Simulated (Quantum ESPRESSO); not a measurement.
# CdTe (P6_3mc) in Quantum ESPRESSO: equation of state, part 2 of 2

Quantum ESPRESSO 7.5.

## Step 8: Single point, PBE, 37.45 Å³/atom

File pw.in:

```
&CONTROL
  calculation = 'scf'
  prefix = 'pwscf'
  outdir = './tmp'
  pseudo_dir = './pseudo'
  tprnfor = .true.
  tstress = .true.
  disk_io = 'nowf'
/
&SYSTEM
  ibrav = 0
  nat = 4
  ntyp = 2
  ecutwfc = 60
  ecutrho = 480
  nbnd = 26
  occupations = 'smearing'
  smearing = 'fd'
  degauss = 0.00367493
/
&ELECTRONS
  conv_thr = 8d-10
  electron_maxstep = 120
  mixing_beta = 0.5
/
ATOMIC_SPECIES
Te   127.6000 Te_pbe_v1.uspp.F.UPF
Cd   112.4140 Cd.pbe-dn-rrkjus_psl.0.3.1.UPF
CELL_PARAMETERS angstrom
   4.7241386001    0.0000000000    0.0000000000
  -2.3620693001    4.0912240387    0.0000000000
   0.0000000000    0.0000000000    7.7515373323
ATOMIC_POSITIONS crystal
Te     0.6666666667    0.3333333333    0.8746354400
Te     0.3333333333    0.6666666667    0.3746354400
Cd     0.6666666667    0.3333333333    0.5003645600
Cd     0.3333333333    0.6666666667    0.0003645600
K_POINTS automatic
7 7 4 0 0 0
```

Potentials or basis: SSSP 1.3 efficiency PBE.

On the command line:

```sh
$ OMP_NUM_THREADS=1 pw.x -in pw.in > pw.out
```

pw.out:

```text
This program is part of the open-source Quantum ESPRESSO suite
     for quantum simulation of materials; please cite
         "P. Giannozzi et al., J. Phys.:Condens. Matter 21 395502 (2009);
         "P. Giannozzi et al., J. Phys.:Condens. Matter 29 465901 (2017);
         "P. Giannozzi et al., J. Chem. Phys. 152 154105 (2020);
     in publications or presentations arising from this work. More details at

     file Cd.pbe-dn-rrkjus_psl.0.3.1.UPF: wavefunction(s)  4D renormalized
     Message from routine setup:
     using ibrav=0 with symmetry is DISCOURAGED, use correct ibrav instead

     G-vector sticks info
     --------------------
     sticks:   dense  smooth     PW     G-vecs:    dense   smooth      PW
     Sum        2635    1309    367               179461    63373    9477

     Using Slab Decomposition

     bravais-lattice index     =            0
     lattice parameter (alat)  =       8.9273  a.u.
     unit-cell volume          =    1011.0214 (a.u.)^3
     number of atoms/cell      =            4
     number of atomic types    =            2
     number of electrons       =        36.00
     number of Kohn-Sham states=           26
     kinetic-energy cutoff     =      60.0000  Ry
     charge density cutoff     =     480.0000  Ry
     scf convergence threshold =      8.0E-10
     mixing beta               =       0.5000
     number of iterations used =            8  plain     mixing
     Exchange-correlation= PBE
                           (   1   4   3   4   0   0   0)

     celldm(1)=   8.927328  celldm(2)=   0.000000  celldm(3)=   0.000000
     celldm(4)=   0.000000  celldm(5)=   0.000000  celldm(6)=   0.000000

     crystal axes: (cart. coord. in units of alat)
               a(1) = (   1.000000   0.000000   0.000000 )
               a(2) = (  -0.500000   0.866025   0.000000 )
               a(3) = (   0.000000   0.000000   1.640836 )

     reciprocal axes: (cart. coord. in units 2 pi/alat)
               b(1) = (  1.000000  0.577350 -0.000000 )
               b(2) = (  0.000000  1.154701  0.000000 )
               b(3) = (  0.000000 -0.000000  0.609445 )

     PseudoPot. # 1 for Te read from file:
     Te_pbe_v1.uspp.F.UPF
     Pseudo is Ultrasoft + core correction, Zval =  6.0
     Generated by new atomic code, or converted to UPF format
[... 24 lines left out ...]
     Cd               12.00   112.41400     Cd( 1.00)

     12 Sym. Ops. (no inversion) found ( 6 have fractional translation)

   Cartesian axes

     site n.     atom                  positions (alat units)
         1        Te     tau(   1) = (   0.5000000   0.2886751   1.4351334  )
         2        Te     tau(   2) = (  -0.0000000   0.5773503   0.6147154  )
         3        Cd     tau(   3) = (   0.5000000   0.2886751   0.8210163  )
         4        Cd     tau(   4) = (  -0.0000000   0.5773503   0.0005982  )

     number of k points=    24  Fermi-Dirac smearing, width (Ry)=  0.0037
                       cart. coord. in units 2pi/alat
        k(    1) = (   0.0000000   0.0000000   0.0000000), wk =   0.0102041
        k(    2) = (   0.0000000   0.0000000   0.1523613), wk =   0.0204082
        k(    3) = (   0.0000000   0.0000000  -0.3047227), wk =   0.0102041
        k(    4) = (   0.0000000   0.1649572   0.0000000), wk =   0.0612245
        k(    5) = (   0.0000000   0.1649572   0.1523613), wk =   0.1224490
        k(    6) = (   0.0000000   0.1649572  -0.3047227), wk =   0.0612245
[... 16 lines left out ...]
        k(   23) = (   0.2857143   0.4948717   0.1523613), wk =   0.1224490
        k(   24) = (   0.2857143   0.4948717  -0.3047227), wk =   0.0612245

     Dense  grid:   179461 G-vectors     FFT dimensions: (  64,  64, 108)

     Smooth grid:    63373 G-vectors     FFT dimensions: (  45,  45,  80)

     Initial potential from superposition of free atoms

     starting charge      35.9898, renormalised to      36.0000
     Starting wfcs are   26 randomized atomic wfcs

     Self-consistent Calculation

     iteration #  1     ecut=    60.00 Ry     beta= 0.50
     Davidson diagonalization with overlap
     ethr =  1.00E-02,  avg # of iterations =  4.5

     Threshold (ethr) on eigenvalues was too large:
     Diagonalizing with lowered threshold

     Davidson diagonalization with overlap
     ethr =  2.71E-04,  avg # of iterations =  4.0

     total energy              =    -297.59939634 Ry
     estimated scf accuracy    <       0.09837883 Ry
[... 57 lines left out ...]
     iteration # 10     ecut=    60.00 Ry     beta= 0.50
     Davidson diagonalization with overlap
     ethr =  2.95E-12,  avg # of iterations =  2.0

     End of self-consistent calculation

          k = 0.0000 0.0000 0.0000 (  7873 PWs)   bands (ev):

    -6.7396  -6.4171  -3.9540  -3.9489  -3.9489  -3.9136  -3.9136  -3.7685
    -3.7685  -3.7411  -3.7411  -3.4798   0.0185   3.2973   3.2973   3.9029
     3.9664   3.9664   4.4774   5.5205   8.5186   8.5186   8.7092   9.6019
     9.6019  11.2491
[... 157 lines left out ...]
    -6.3459  -6.3459  -3.8760  -3.8760  -3.8696  -3.8696  -3.7724  -3.7724
    -3.7555  -3.7555  -3.3873  -3.3873   0.1487   0.1487   1.9780   1.9780
     2.9489   2.9489   6.7408   6.7408   8.9012   8.9012   9.3850   9.3850
    10.6146  10.6146

     the Fermi energy is     4.2524 ev

!    total energy              =    -297.62501504 Ry
     estimated scf accuracy    <          1.1E-10 Ry
     smearing contrib. (-TS)   =      -0.00000545 Ry
     internal energy E=F+TS    =    -297.62500959 Ry

     The total energy is F=E-TS. E is the sum of the following terms:
     one-electron contribution =    -120.42647577 Ry
     hartree contribution      =      86.00078322 Ry
     xc contribution           =    -114.58192566 Ry
     ewald contribution        =    -148.61739139 Ry

     convergence has been achieved in  10 iterations

     Forces acting on atoms (cartesian axes, Ry/au):

     atom    1 type  1   force =     0.00000000   -0.00000000    0.00025502
     atom    2 type  1   force =    -0.00000000   -0.00000000    0.00025502
     atom    3 type  2   force =     0.00000000    0.00000000   -0.00025502
     atom    4 type  2   force =     0.00000000    0.00000000   -0.00025502

     Total force =     0.000510     Total SCF correction =     0.000001

     Computing stress (Cartesian axis) and pressure

          total   stress  (Ry/bohr**3)                   (kbar)     P=      -10.19
  -0.00006882  -0.00000000   0.00000000          -10.12       -0.00        0.00
  -0.00000000  -0.00006882   0.00000000           -0.00      -10.12        0.00
   0.00000000   0.00000000  -0.00007010            0.00        0.00      -10.31

=------------------------------------------------------------------------------=
   JOB DONE.
=------------------------------------------------------------------------------=
```

What came out:

```
Free energy            : -4049.3946 eV
Pressure               : -1.0 GPa
Largest force          : 0.007 eV/Å
Band gap on the k mesh : 0.51 eV, direct
```

Caveat: spin-orbit coupling is left out, which moves the levels of the heavy elements.

## Step 9: Equation of state, PBE

Potentials or basis: SSSP 1.3 efficiency PBE.

This step only gathers the single runs of the series.

Results:

```
Equilibrium volume                        : 36.36 Å³/atom
Bulk modulus at fixed shape and positions : 35 GPa
Pressure derivative of the bulk modulus   : 4.8
```

Energy against volume, from the lowest point:
| volume (Å³/atom) | energy (meV/atom) |
| --- | --- |
| 33.214 | 35.40 |
| 33.921 | 20.29 |
| 34.628 | 9.66 |
| 35.334 | 3.04 |
| 36.041 | 0.00 |
| 36.748 | 0.15 |
| 37.454 | 3.15 |

Caveat: the cell was scaled at fixed shape and fractional positions, which overstates the stiffness of a crystal with free parameters, most of all of layers and chains.
